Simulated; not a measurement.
**How much do the gradients of TaNO depend on the method?**

Cell: a structure deposited in the COD, its atoms then relaxed with PBE in this cell.

Space group P2_1/c (No. 14); a = 4.9900, b = 5.0500, c = 5.2000 Å, β = 99.80°.

| site | Wyckoff | site symmetry | x | y | z |
| --- | --- | --- | --- | --- | --- |
| Ta | 4e | 1 | 0.2938 | 0.0456 | 0.2159 |
| N | 4e | 1 | 0.4428 | 0.7559 | 0.4798 |
| O | 4e | 1 | 0.0621 | 0.3258 | 0.3467 |

One atom of each set is listed.

First run. Level of theory: DFT, PBE, plane waves and PAW, scalar-relativistic, 420 eV cutoff, Γ-centred 6×6×6 k-points, Fermi–Dirac smearing 0.02 eV.

| site | V_zz (10²¹ V/m²) | η |
| --- | --- | --- |
| Ta | -13.25 | 0.80 |
| N | 1.12 | 0.48 |
| O | -2.94 | 0.87 |

Second run. The same atoms and settings, except that the functional is LDA.

(1) Given the first result, estimate the second.

## Answers

(1) 

| site | V_zz | η | change of V_zz |
| --- | --- | --- | --- |
| Ta | -13.45 | 0.76 | -0.20 |
| N | 1.18 | 0.50 | +0.06 |
| O | -2.70 | 0.87 | +0.24 |

The largest change of V_zz is on O, from -2.94 to -2.70. In per cent, |V_zz| changes by +1 on Ta, +5 on N, -8 on O (all sites that start above 0.5).

Without spin–orbit coupling the gradients at and beside Ta can be off by some per cent, at some sites by more.
For the first run: With these PAW files V_zz is typically within 2 to 3 % of all-electron values, but misses above 10 % occur on Ta.
For the second run: At this cell the LDA pressure is -12 GPa, so with LDA the cell would shrink if it were relaxed.

Time and hardware: of two timed runs behind this (inputs of 12 atoms), the shorter took 16 s of wall time and the longer 47 s, on 4 threads of Arm Neoverse V1. Launch command: `dft run input.yaml --threads 4 --pin off --max-ram 8192MiB --backend cpu --events-out ev --progress --plain --runs-dir out`. The hosts were shared with other jobs. The program was a development build.
